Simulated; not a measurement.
A crystal relaxed with r2SCAN in a PAW code has space group F-43m (No. 216) and a = 6.933 Å.

```tsv
atom	site	x	y	z
Rb	4a	0.0000	0.0000	0.0000
B	4b	0.5000	0.0000	0.0000
Xx	16e	0.1020	0.3980	0.1020
```

With r2SCAN the valence top lies at Γ and the conduction bottom at X, 6.49 eV higher; the smallest vertical gap, at X, is 6.60 eV. With HSE06 the valence top lies at Γ and the conduction bottom at X, 7.34 eV higher; the smallest vertical gap, at X, is 7.45 eV. With PBE the valence top lies at Γ and the conduction bottom at X, 6.09 eV higher; the smallest vertical gap, at X, is 6.19 eV. Meshes: r2SCAN 6×6×6, HSE06 4×4×4, PBE 6×6×6. r2SCAN's ε∞ is 2.2 in all directions.

Question: Which element is Xx?
A. Li
B. F
C. H
D. Cl

Answer: C. Xx is H: RbBH4 (F-43m) from a database structure. Rb is surrounded by 12 H at 2.93 Å and 6 B at 3.47 Å; B is surrounded by 4 H at 1.22 Å and 6 Rb at 3.47 Å; H is surrounded by 1 B at 1.22 Å and 3 Rb at 2.93 Å.

(Simulation; spin polarisation is off.)

The runs are scalar-relativistic, without spin-orbit coupling.

The meshes of the hybrids are coarse, so their gaps aren't converged to the digits shown.

Time and hardware: 8 timed runs behind this (inputs of 6 atoms) needed 0.78 to 13 s of wall time each (median 3.7 s), on 4 threads of Arm Neoverse V2. For example: PBE band structure, 1.4 s; r2SCAN single point, 1.7 s; r2SCAN relaxation, 4.6 s; HSE06 single point, 13 s. This isn't a like-for-like benchmark. The hosts were shared, and the program was a development build.
